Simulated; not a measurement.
# How far is PAW off for Bi?

```
Bi
1.0
     3.48860   -3.13258    0.00000
     3.48860    3.13258    0.00000
    -1.26023    0.00000    3.11355
Bi
2
Cartesian
  1.5432 0.0000 0.4440
  4.1738 0.0000 2.6695
```

Atom numbers follow the list: Bi1, Bi2.

Conventional cell: a = 6.977 Å, b = 6.265 Å, c = 3.359 Å, α = 90.00°, β = 112.04°, γ = 90.00°. Bi (atom 1) is surrounded by 6 Bi at 3.21 to 3.45 Å.

The cell is the one relaxed in the Materials Project (mp-23157), not relaxed further here; entries there can be hypothetical.

No spin–orbit coupling, which matters for the heavy atoms here.

All numbers are computed: DFT, r2SCAN, PAW with the program's default frozen-core files, scalar-relativistic; DFT, r2SCAN, all-electron PAW with datasets made for the crystal, scalar-relativistic; DFT, r2SCAN, all-electron LAPW, scalar-relativistic.

For PAW: a Γ-centred 9×9×13 k mesh, Fermi–Dirac smearing of 0.05 eV, cutoff 500 eV, no spin polarisation; the PAW files were made with PBE, and the program remakes their frozen cores for this functional. The crystal-made all-electron datasets (AE datasets) take a cutoff of 260 eV at this cell. LAPW targets a basis error of 0.25 meV/atom. The runs share mesh, smearing and spin set-up. Plane-wave (PAW) pressures include the program's estimate of the Pulay term.

Stress and pressure are positive in compression.

No spin–orbit coupling: at heavy atoms the gradients can be off by tens of per cent for that reason.

In a metal, gradients converge slowly with the k mesh: the values move by tens of per cent from one mesh to another, at times in sign, so only the comparison on one mesh counts.

Levels count from the Fermi level.

```csv
quantity,PAW,AE datasets,LAPW
pressure (GPa),-0.78,-0.77,-0.77
stress xx (GPa),-0.70,-0.69,-0.69
stress yy (GPa),-0.85,-0.84,-0.84
stress zz (GPa),-0.79,-0.78,-0.78
"force on Bi1, x (eV/Å)",-0.118,-0.118,-0.119
highest filled level at Γ (eV),-2.969,-2.969,-2.969
lowest empty level at Γ (eV),3.163,3.166,3.166
highest filled level at C (eV),-5.095,-5.095,-5.095
lowest empty level at C (eV),3.332,3.332,3.332
highest filled level at M2 (eV),-0.498,-0.498,-0.498
lowest empty level at M2 (eV),1.367,1.369,1.369
field gradient Vzz at Bi1 (10²¹ V/m²),-12.06,-12.46,–
```

PAW's pressure differs from the LAPW value by about 0.01 GPa or less.

Run times: 3 timed runs behind this (inputs of 2 atoms) took 83 s to 2.9 min of wall time each, on one thread (processor not recorded). The program was a development build.
